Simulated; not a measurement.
LaHg:

```xyz
2
Lattice="3.8640 0.0000 0.0000 0.0000 3.8640 0.0000 0.0000 0.0000 3.8640" Properties=species:S:1:pos:R:3 pbc="T T T"
Hg    0.0000    0.0000    0.0000
La    1.9320    1.9320    1.9320
```

| Item | Value |
| --- | --- |
| Program | unnamed code |
| Task | single point |
| Functional | PBE |
| Potentials or basis | built-in PAW |
| Cutoff | 420 eV (not typed: the program's choice for these potentials) |
| k mesh | 7 × 7 × 7 |
| Occupations | fermi-dirac, width 0.05 eV |
| Spin | no spin polarisation |

On this cell: pressure 2.2 GPa; largest force zero by symmetry; band gap on the k mesh none (metal or under the smearing width).

The same run follows on a disturbed copy (atoms moved at random, drawn with an rms of 0.05 Å):

```
Hg La
1.0
     3.86400    0.00000    0.00000
     0.00000    3.86400    0.00000
     0.00000    0.00000    3.86400
Hg La
1 1
Direct
  0.00550 0.00256 0.00280
  0.50044 0.50130 0.49290
```

What does the disturbed cell give?

The energy (extrapolated to zero smearing) moves by +0.9 meV/atom; pressure 2.2 GPa; largest force 0.086 eV/Å; band gap on the k mesh none (metal or under the smearing width).

Forces in eV/Å, atoms in the order of the input:
```
Hg  -0.039 -0.010 -0.076
La   0.039  0.010  0.076
```

Timing: of two timed runs behind this (PBE single point; inputs of 2 atoms), the shorter took 1.3 s of wall time and the longer 9.9 s, on 2 threads of Arm Neoverse V1. Launch command: `dft run input.yaml --threads 2 --pin off --max-ram 5120MiB --backend cpu --events-out ev --progress --plain --runs-dir out`. The hosts were shared, and the program was a development build.
